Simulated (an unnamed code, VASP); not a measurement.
# BAs: VASP beside the unnamed code

```
B As
1.0
     0.00000    2.38850    2.38850
     2.38850    0.00000    2.38850
     2.38850    2.38850    0.00000
B As
1 1
Cartesian
  0.0000 0.0000 0.0000
  3.5827 3.3328 3.5828
```

Change from the starting cell: all As atoms moved -0.250 Å, as atom 2 along Cartesian [0 1 0].

Alike in both runs: task single point; functional r2SCAN; k mesh 10 × 10 × 10; occupations gaussian, width 0.05 eV; no spin polarisation.

|  | VASP | unnamed code |
| --- | --- | --- |
| version | VASP 6.6.1 | unnamed code |
| potentials or method | VASP PAW PBE potentials, release 64 (B, As) | scalar-relativistic, plane waves, PAW |
| plane-wave cutoff (eV) | 520 | 500 |
| valence electrons in the cell | 8 | 18 |

The unnamed code gave:

- gap on the k mesh at the Fermi level (eV): none
- pressure (GPa): 4.7
- largest component of the traceless stress (GPa): 10.65
- rms of the force components (eV/Å): 2.248

Task: What did VASP give for the same quantities?

Result: gap on the k mesh at the Fermi level (eV): none; pressure (GPa): 5.0; largest component of the traceless stress (GPa): 11.00; rms of the force components (eV/Å): 2.270.

Atom by atom the forces differ by 0.022 eV/Å (rms over components). A gap of «none» marks a metal or a gap that the smearing closes. With one functional, cell and mesh, what is left measures potentials, basis and numerics. The two sets of potentials don't hold the same shells in valence.

Caveats: the PAW data sets were made with another functional, which shifts forces and pressure a little (VASP).
